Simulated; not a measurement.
# A point defect in CaF2: Mn on a Ca site, part 2 of 4

A defect calculation: Mn on a Ca site in CaF2, supercell of 48 sites, in the charges +1, 0, -1.

DFT PBE, scalar-relativistic, plane waves, PAW. Earlier steps stand in the parts before.

### Step 10. Charge state +1


input.yaml reads:

```yaml
crystal:
  lattice:
    - [-5.5117621006, 5.5117621006, -5.5117621006]
    - [5.5117621006, 5.5117621006, 5.5117621006]
    - [5.5117621006, -5.5117621006, -5.5117621006]
  atoms:
    - { symbol: Mn, position: [0.5, 0.75, 0.75], spin: 4.0 }
    - { symbol: Ca, position: [0.2512365193, -0.0012365193, 0.75] }
    - { symbol: Ca, position: [0.7487634807, 0.75, 0.5012365193] }
    - { symbol: Ca, position: [0.0, 0.25, 0.75] }
    - { symbol: Ca, position: [0.5, -0.0012365193, 0.5012365193] }
    - { symbol: Ca, position: [0.7487634807, 0.5012365193, 0.75] }
    - { symbol: Ca, position: [0.2512365193, 0.2524730387, 0.5012365193] }
    - { symbol: Ca, position: [0.0, 0.75, 0.25] }
    - { symbol: Ca, position: [0.7487634807, -0.0012365193, 0.2475269613] }
    - { symbol: Ca, position: [0.0024730387, 0.5012365193, 0.5012365193] }
    - { symbol: Ca, position: [0.2512365193, 0.75, -0.0012365193] }
    - { symbol: Ca, position: [0.5, 0.25, 0.25] }
    - { symbol: Ca, position: [0.2512365193, 0.5012365193, 0.2524730387] }
    - { symbol: Ca, position: [-0.0024730387, -0.0012365193, -0.0012365193] }
    - { symbol: Ca, position: [0.7487634807, 0.2475269613, -0.0012365193] }
    - { symbol: Ca, position: [0.5, 0.5012365193, -0.0012365193] }
    - { symbol: F, position: [0.2565099407, 0.75, 0.75] }
    - { symbol: F, position: [-0.0004509069, -0.0008620435, 0.75] }
    - { symbol: F, position: [0.5, 0.75, 0.5065099407] }
    - { symbol: F, position: [0.7491379565, 0.2495490931, 0.75] }
    - { symbol: F, position: [0.2508620435, 0.0004111366, 0.5008620435] }
    - { symbol: F, position: [0.5, 0.5065099407, 0.75] }
    - { symbol: F, position: [0.0004509069, 0.2504509069, 0.4995888634] }
    - { symbol: F, position: [0.7491379565, 0.75, 0.2495490931] }
    - { symbol: F, position: [0.5, -0.0008620435, 0.2495490931] }
    - { symbol: F, position: [0.7504111366, 0.5008620435, 0.5008620435] }
    - { symbol: F, position: [-0.0004509069, 0.75, -0.0008620435] }
    - { symbol: F, position: [0.2495888634, 0.2504509069, 0.2504509069] }
    - { symbol: F, position: [0.0004509069, 0.4995888634, 0.2504509069] }
    - { symbol: F, position: [0.7434900593, -0.0065099407, -0.0065099407] }
    - { symbol: F, position: [0.5, 0.2495490931, -0.0008620435] }
    - { symbol: F, position: [0.2508620435, 0.5008620435, 0.0004111366] }
    - { symbol: F, position: [0.2508620435, 0.2504509069, 0.75] }
    - { symbol: F, position: [0.0004509069, 0.5008620435, 0.75] }
    - { symbol: F, position: [0.5, 0.2504509069, 0.5008620435] }
    - { symbol: F, position: [0.7434900593, 0.75, 0.75] }
    - { symbol: F, position: [0.2565099407, 0.5065099407, 0.5065099407] }
    - { symbol: F, position: [0.5, -0.0065099407, 0.75] }
    - { symbol: F, position: [0.0004509069, 0.75, 0.5008620435] }
    - { symbol: F, position: [0.7504111366, 0.2495490931, 0.2495490931] }
    - { symbol: F, position: [0.5, 0.5008620435, 0.2504509069] }
    - { symbol: F, position: [0.7491379565, -0.0008620435, 0.4995888634] }
    - { symbol: F, position: [-0.0004509069, 0.2495490931, 0.0004111366] }
    - { symbol: F, position: [0.2508620435, 0.75, 0.2504509069] }
    - { symbol: F, position: [-0.0004509069, 0.0004111366, 0.2495490931] }
    - { symbol: F, position: [0.7491379565, 0.4995888634, -0.0008620435] }
    - { symbol: F, position: [0.5, 0.75, -0.0065099407] }
    - { symbol: F, position: [0.2495888634, -0.0008620435, -0.0008620435] }
  host:
    lattice:
      - [0.0, 2.7558810503, 2.7558810503]
      - [2.7558810503, 0.0, 2.7558810503]
      - [2.7558810503, 2.7558810503, 0.0]
    atoms:
      - { symbol: Ca, position: [0.0, 0.0, 0.0] }
      - { symbol: F, position: [0.75, 0.75, 0.75] }
      - { symbol: F, position: [0.25, 0.25, 0.25] }
total_charge: 1
basis:
  ecutwfc: 420
  xc_grid: 2
kpoints:
  mp_grid: { grid: [2, 2, 2], shift: [0.5, 0.5, 0.5] }
hamiltonian:
  xc: pbe
scf:
  occupations: { method: gaussian, width: 0.01 }
output:
  forces: true
  stress: false
  eigenvalues: true
  populations: true
  charged_corrections:
    defect_position: [0.5, 0.75, 0.75]
    epsilon: [[8.7475, 0.0, 0.0], [0.0, 8.7475, 0.0], [0.0, 0.0, 8.7475]]
  write_density: true
  write_potential: true
  elf: true
  volumetric_format: npy
magnetization:
  spin_polarized: true
relax:
  adjacent_minimum: "off"
  f_tol: 0.025
  max_steps: 45
```

The run is started by

```console
$ dft run input.yaml --threads 4 --pin off --max-ram 6144MiB --backend cpu --events-out ev --progress --plain --runs-dir out
```

What it wrote, shortened:

```text
Warning: RAYON_NUM_THREADS=4 ignored (pool sized by the plan → 4); use --threads N
[...]
Pseudopotentials: kind: paw
Pseudopotential: Mn, paw, valence charge 15, recommended cutoff 420 eV (normal), Mn.paw
Pseudopotential: Ca, paw, valence charge 10, recommended cutoff 420 eV (normal), Ca.paw
Pseudopotential: F, paw, valence charge 7, recommended cutoff 420 eV (normal), F.paw
Functional definition: PBE
[...]
Crystal: 48 atoms, lattice volume = 669.779 Å³
[...]
spin=Collinear: Kerker preconditioning applied to the charge; magnetization (m = ρ↑ − ρ↓) channel mixes plain (no charge-response kernel on spin).
[...]
SCF iter   7: F=—  HF=-57118.406699 eV  |F-HF|=—  |Δ(HF+E_count)|=   2.17e-5  Δρ=5.31e-5 (↑5.31e-5 ↓4.39e-5)  dr2=1.95e-4  dr2_m=2.33e-6  M=4.000 μB ∫|m|=4.119 μB  β_m=0.93  ethr=8.97e-8  ⟨swp⟩=2.0  Hψ=1764  notcnv=0  defer=178
```

### Step 11. The log goes on: Mn on a Ca site (a), charge +1, atoms relaxed at the host's cell

Output, continued, shortened:

```text
SCF iter   8: F=—  HF=-57118.406655 eV  |F-HF|=—  |Δ(HF+E_count)|=   4.46e-5  Δρ=2.76e-5 (↑2.76e-5 ↓2.61e-5)  dr2=7.50e-5  dr2_m=2.07e-8  M=4.000 μB ∫|m|=4.119 μB  β_m=0.96  ethr=5.02e-8  ⟨swp⟩=2.0  Hψ=1762  notcnv=0  defer=178
[...]
relax step   3: F+E_penalty+E_count = -57118.40663510 eV  Δ(F+E_penalty+E_count) = -2.203e-2 eV  max|allowed force component| = 1.301e-1 eV/Å  Δτ_max = 0.0653 Å  (11 SCF iters, dr2 threshold 2.05e-6 eV, accepted)
[...]
  F (periodic)     = -57118.438484  (uncorrected; the corrections below are reported, never added to it)
[...]
  F Makov-Payne    = -57118.166761  (F + E_corr1; no measured alignment; for a localised charge, not one spread in a band: unchecked)
  no potential alignment in this run, which stands beside a crystal: run the host's input off dft write-host-input, and read the two finished runs by dft place-levels (neither reads a slab, a wire or a sheet, whose cell leaves a vacuum)
--- Band table (eV) ---
[...]
```

### Step 12. The log goes on: Mn on a Ca site (a), charge +1, atoms relaxed at the host's cell

Output, continued, shortened:

```text
[...]
--- Relaxed structure (5 steps of the walk, 5 accepted, 0 SCFs on fresh bases) ---
  F+E_penalty+E_count = -57118.43848419 eV   max|allowed force component| = 5.497e-3 eV/Å
  atoms:
    - { symbol: Mn, position: [0.5, 0.75, 0.75] }
    - { symbol: Ca, position: [0.25010212765425066, -0.0001021276542506333, 0.75] }
    - { symbol: Ca, position: [0.7498978723457492, 0.7499999999999999, 0.5001021276542507] }
[...]
     9     Ca      8.2565     0.0003
    10     Ca      8.2565     0.0003
    11     Ca      8.2564     0.0000
    12     Ca      8.2565     0.0003
    13     Ca      8.2565     0.0003
    14     Ca      8.2565     0.0003
    15     Ca      8.2565     0.0003
    16      F      7.6739     0.0086
    17      F      7.7657    -0.0009
    18      F      7.6739     0.0086
    19      F      7.7657    -0.0009
    20      F      7.7657    -0.0009
    21      F      7.6739     0.0086
    22      F      7.7657    -0.0009
```

### Step 13. More of the same log: Mn on a Ca site (a), charge +1, atoms relaxed at the host's cell

The log, continued:

```text
    23      F      7.7657    -0.0009
    24      F      7.7657    -0.0009
    25      F      7.7657    -0.0009
    26      F      7.7657    -0.0009
    27      F      7.7657    -0.0009
    28      F      7.7657    -0.0009
    29      F      7.6739     0.0086
    30      F      7.7657    -0.0009
    31      F      7.7657    -0.0009
    32      F      7.7657    -0.0009
    33      F      7.7657    -0.0009
    34      F      7.7657    -0.0009
    35      F      7.6739     0.0086
    36      F      7.6739     0.0086
    37      F      7.6739     0.0086
    38      F      7.7657    -0.0009
    39      F      7.7657    -0.0009
    40      F      7.7657    -0.0009
    41      F      7.7657    -0.0009
    42      F      7.7657    -0.0009
    43      F      7.7657    -0.0009
    44      F      7.7657    -0.0009
    45      F      7.7657    -0.0009
    46      F      7.6739     0.0086
    47      F      7.7657    -0.0009
  spilling = 0.007853 (of n_electrons = 388.000000)
```

It took 2 min on 4 threads of Arm Neoverse V2, shared host; peak memory 2.6 GiB.

The steps of the relaxation:

```
step  energy from step 1 (eV/cell)  largest force component (eV/Å)
   1                        0.0000                          0.5246
   2                       -0.6173                          0.1813
   3                       -0.6393                          0.1301
   4                       -0.6711                          0.0055
   5                       -0.6711                          0.0055
```

Step 1 is the start. Step 5 solves the same geometry again.

The largest move, 0.14 Å, is shared by several atoms, F38 among them.

Total moment 4.00 μB. The largest moments inside atomic spheres (μB): Mn1 (3.64).

For the maps the cell is shifted so that the defect's site lies at its middle.

Density in a lattice plane of the grid's cell (edges 9.55 and 9.55 Å, at 0.500 of the third edge), which holds Mn and Ca and F.

Ten even steps from ' ' (0.01 e/Å³) to '@' (28.45 e/Å³):
```
..        ....                    ....        ..
                                                
                                                
....        ....                                
==::      ..::..      ..--::                  ::
..        ....        ::--                    ..
                                                
                                                
              ..        ::::        ..          
            ----      ==@@==      ----          
            ..        ::::        ..            
                                                
                                                
....                    --::        ....        
==::                  ::--..      ..::..      ::
..                                ....        ..
                                                
                                                
....        ....                    ....        
::..      ..==::                  ::==..      ..
```
Columns run along the first of these edges and rows up along the second, over one cell in 24 and 20 even steps from the bottom left corner. Atoms in the plane (fractional): Mn at (0.50, 0.50), Ca at (0.75, 0.25), Ca at (0.00, 0.00), Ca at (0.25, 0.75), F at (0.27, 0.50), F at (0.50, 0.27), F at (0.75, 1.00), F at (1.00, 0.75), F at (0.73, 0.50), F at (0.00, 0.25), F at (0.25, 0.00), F at (0.50, 0.73).

ELF in the same plane.

Values, 12 rows by 12 columns:
```
0.76 0.03 0.55 0.71 0.06 0.01 0.01 0.03 0.65 0.75 0.06 0.65
0.70 0.55 0.03 0.76 0.65 0.02 0.51 0.37 0.02 0.04 0.01 0.06
0.40 0.71 0.76 0.74 0.79 0.61 0.55 0.77 0.04 0.00 0.04 0.75
0.76 0.06 0.65 0.79 0.03 0.67 0.80 0.19 0.01 0.04 0.02 0.65
0.04 0.01 0.02 0.61 0.67 0.06 0.24 0.20 0.19 0.77 0.37 0.03
0.00 0.01 0.51 0.55 0.80 0.24 0.91 0.24 0.80 0.55 0.51 0.01
0.04 0.03 0.37 0.77 0.19 0.20 0.24 0.06 0.67 0.61 0.02 0.01
0.76 0.65 0.02 0.04 0.01 0.19 0.80 0.67 0.03 0.79 0.65 0.06
0.40 0.75 0.04 0.00 0.04 0.77 0.55 0.61 0.79 0.74 0.76 0.71
0.70 0.06 0.01 0.04 0.02 0.37 0.51 0.02 0.65 0.76 0.03 0.55
0.76 0.65 0.06 0.75 0.65 0.03 0.01 0.01 0.06 0.71 0.55 0.03
0.74 0.76 0.70 0.40 0.76 0.04 0.00 0.04 0.76 0.40 0.70 0.76
```
Columns run along the first of these edges and rows up along the second, over one cell in 12 and 12 even steps from the bottom left corner. Atoms in the plane (fractional): Mn at (0.50, 0.50), Ca at (0.75, 0.25), Ca at (0.00, 0.00), Ca at (0.25, 0.75), F at (0.27, 0.50), F at (0.50, 0.27), F at (0.75, 1.00), F at (1.00, 0.75), F at (0.73, 0.50), F at (0.00, 0.25), F at (0.25, 0.00), F at (0.50, 0.73).

Both are smooth fields of the valence electrons: close to the nuclei they are not physical.

Spin density (up less down) in a lattice plane of the grid's cell (edges 9.55 and 9.55 Å, at 0.500 of the third edge), which holds Mn and Ca and F.

Ten even steps from ' ' (-0.04 e/Å³) to '@' (8.48 e/Å³):
```
                                                
                                                
                                                
                                                
                                                
                                                
                                                
                                                
                        ::::                    
                      --@@--                    
                      ::::                      
                                                
                                                
                                                
                                                
                                                
                                                
                                                
                                                
                                                
```
Columns run along the first of these edges and rows up along the second, over one cell in 24 and 20 even steps from the bottom left corner. Atoms in the plane (fractional): Mn at (0.50, 0.50), Ca at (0.75, 0.25), Ca at (0.00, 0.00), Ca at (0.25, 0.75), F at (0.27, 0.50), F at (0.50, 0.27), F at (0.75, 1.00), F at (1.00, 0.75), F at (0.73, 0.50), F at (0.00, 0.25), F at (0.25, 0.00), F at (0.50, 0.73).

The highest ELF values outside the cores: 0.84 in the shell around F, 0.6 Å from F.

### Step 14. Charge +1 again, with another moment

From the relaxed positions the run starts again with a total moment of 2 μB; the lower of the two states is kept.

input.yaml reads:

```yaml
crystal:
  lattice:
    - [-5.5117621006, 5.5117621006, -5.5117621006]
    - [5.5117621006, 5.5117621006, 5.5117621006]
    - [5.5117621006, -5.5117621006, -5.5117621006]
  atoms:
    - { symbol: Mn, position: [0.5, 0.75, 0.75], spin: 2.0 }
    - { symbol: Ca, position: [0.2501021277, -0.0001021277, 0.75] }
    - { symbol: Ca, position: [0.7498978723, 0.75, 0.5001021277] }
    - { symbol: Ca, position: [0.0, 0.25, 0.75] }
    - { symbol: Ca, position: [0.5, -0.0001021277, 0.5001021277] }
    - { symbol: Ca, position: [0.7498978723, 0.5001021277, 0.75] }
    - { symbol: Ca, position: [0.2501021277, 0.2502042553, 0.5001021277] }
    - { symbol: Ca, position: [0.0, 0.75, 0.25] }
    - { symbol: Ca, position: [0.7498978723, -0.0001021277, 0.2497957447] }
    - { symbol: Ca, position: [0.0002042553, 0.5001021277, 0.5001021277] }
    - { symbol: Ca, position: [0.2501021277, 0.75, -0.0001021277] }
    - { symbol: Ca, position: [0.5, 0.25, 0.25] }
    - { symbol: Ca, position: [0.2501021277, 0.5001021277, 0.2502042553] }
    - { symbol: Ca, position: [-0.0002042553, -0.0001021277, -0.0001021277] }
    - { symbol: Ca, position: [0.7498978723, 0.2497957447, -0.0001021277] }
    - { symbol: Ca, position: [0.5, 0.5001021277, -0.0001021277] }
    - { symbol: F, position: [0.2711831886, 0.75, 0.75] }
    - { symbol: F, position: [-0.0022809673, -0.0030532599, 0.75] }
    - { symbol: F, position: [0.5, 0.75, 0.5211831886] }
    - { symbol: F, position: [0.7469467401, 0.2477190327, 0.75] }
    - { symbol: F, position: [0.2530532599, 0.0007722926, 0.5030532599] }
    - { symbol: F, position: [0.5, 0.5211831886, 0.75] }
    - { symbol: F, position: [0.0022809673, 0.2522809673, 0.4992277074] }
    - { symbol: F, position: [0.7469467401, 0.75, 0.2477190327] }
    - { symbol: F, position: [0.5, -0.0030532599, 0.2477190327] }
    - { symbol: F, position: [0.7507722926, 0.5030532599, 0.5030532599] }
    - { symbol: F, position: [-0.0022809673, 0.75, -0.0030532599] }
    - { symbol: F, position: [0.2492277074, 0.2522809673, 0.2522809673] }
    - { symbol: F, position: [0.0022809673, 0.4992277074, 0.2522809673] }
    - { symbol: F, position: [0.7288168114, -0.0211831886, -0.0211831886] }
    - { symbol: F, position: [0.5, 0.2477190327, -0.0030532599] }
    - { symbol: F, position: [0.2530532599, 0.5030532599, 0.0007722926] }
    - { symbol: F, position: [0.2530532599, 0.2522809673, 0.75] }
    - { symbol: F, position: [0.0022809673, 0.5030532599, 0.75] }
    - { symbol: F, position: [0.5, 0.2522809673, 0.5030532599] }
    - { symbol: F, position: [0.7288168114, 0.75, 0.75] }
    - { symbol: F, position: [0.2711831886, 0.5211831886, 0.5211831886] }
    - { symbol: F, position: [0.5, -0.0211831886, 0.75] }
    - { symbol: F, position: [0.0022809673, 0.75, 0.5030532599] }
    - { symbol: F, position: [0.7507722926, 0.2477190327, 0.2477190327] }
    - { symbol: F, position: [0.5, 0.5030532599, 0.2522809673] }
    - { symbol: F, position: [0.7469467401, -0.0030532599, 0.4992277074] }
    - { symbol: F, position: [-0.0022809673, 0.2477190327, 0.0007722926] }
    - { symbol: F, position: [0.2530532599, 0.75, 0.2522809673] }
    - { symbol: F, position: [-0.0022809673, 0.0007722926, 0.2477190327] }
    - { symbol: F, position: [0.7469467401, 0.4992277074, -0.0030532599] }
    - { symbol: F, position: [0.5, 0.75, -0.0211831886] }
    - { symbol: F, position: [0.2492277074, -0.0030532599, -0.0030532599] }
  host:
    lattice:
      - [0.0, 2.7558810503, 2.7558810503]
      - [2.7558810503, 0.0, 2.7558810503]
      - [2.7558810503, 2.7558810503, 0.0]
    atoms:
      - { symbol: Ca, position: [0.0, 0.0, 0.0] }
      - { symbol: F, position: [0.75, 0.75, 0.75] }
      - { symbol: F, position: [0.25, 0.25, 0.25] }
total_charge: 1
basis:
  ecutwfc: 420
  xc_grid: 2
kpoints:
  mp_grid: { grid: [2, 2, 2], shift: [0.5, 0.5, 0.5] }
hamiltonian:
  xc: pbe
scf:
  occupations: { method: gaussian, width: 0.01 }
output:
  forces: true
  stress: false
  eigenvalues: true
  populations: true
  charged_corrections:
    defect_position: [0.5, 0.75, 0.75]
    epsilon: [[8.7475, 0.0, 0.0], [0.0, 8.7475, 0.0], [0.0, 0.0, 8.7475]]
  write_density: true
  write_potential: true
  elf: true
  volumetric_format: npy
magnetization:
  spin_polarized: true
relax:
  adjacent_minimum: "off"
  f_tol: 0.025
  max_steps: 45
```

The run is started by

```console
$ dft run input.yaml --threads 4 --pin off --max-ram 6144MiB --backend cpu --events-out ev --progress --plain --runs-dir out
```

What it wrote, shortened:

```text
Warning: RAYON_NUM_THREADS=4 ignored (pool sized by the plan → 4); use --threads N
[...]
[... 5 set-up lines as earlier in the session ...]
[...]
Crystal: 48 atoms, lattice volume = 669.779 Å³
[...]
relax step   2: F+E_penalty+E_count = -57118.43848419 eV  Δ(F+E_penalty+E_count) = -9.065e-7 eV  max|allowed force component| = 5.498e-3 eV/Å  Δτ_max = 0.0000 Å  (4 SCF iters, accepted)
SCF converged after 4 iterations
Magnetization: 4.0000 μB (196.0000 up, 192.0000 down)
Absolute magnetization: 4.1615 μB (∫|ρ↑−ρ↓|, with the PAW one-centre terms)
Spin contamination: 0.1255 ħ² per cell (⟨S²⟩ above its minimum at these occupations)
```

### Step 15. The output, continued: Mn on a Ca site (a), charge +1, atoms relaxed at the host's cell, started again with a moment of 2 muB

The log, continued, shortened:

```text
[...]
Free energy (F): -57118.438484 eV
[...]
E sigma→0 (E₀):  -57118.435866 eV
Entropy (-TS):   -0.005237 eV (-0.109 meV/atom)
Fermi energy:    4.195248 eV
[...]
--- Forces (eV/Å), atoms counted from 1 ---
  atom   1  Mn     0.00000000    -0.00000000     0.00000000
  atom   2  Ca    -0.00485914    -0.00000000    -0.00485914
  atom   3  Ca     0.00485914    -0.00485914     0.00000000
  atom   4  Ca     0.00000000     0.00000000     0.00000000
[...]
  F (periodic)     = -57118.438484  (uncorrected; the corrections below are reported, never added to it)
[...]
  F Makov-Payne    = -57118.166761  (F + E_corr1; no measured alignment; for a localised charge, not one spread in a band: unchecked)
  no potential alignment in this run, which stands beside a crystal: run the host's input off dft write-host-input, and read the two finished runs by dft place-levels (neither reads a slab, a wire or a sheet, whose cell leaves a vacuum)
--- Band table (eV) ---
[...]
```

(Part 2 of 4 ends here.)
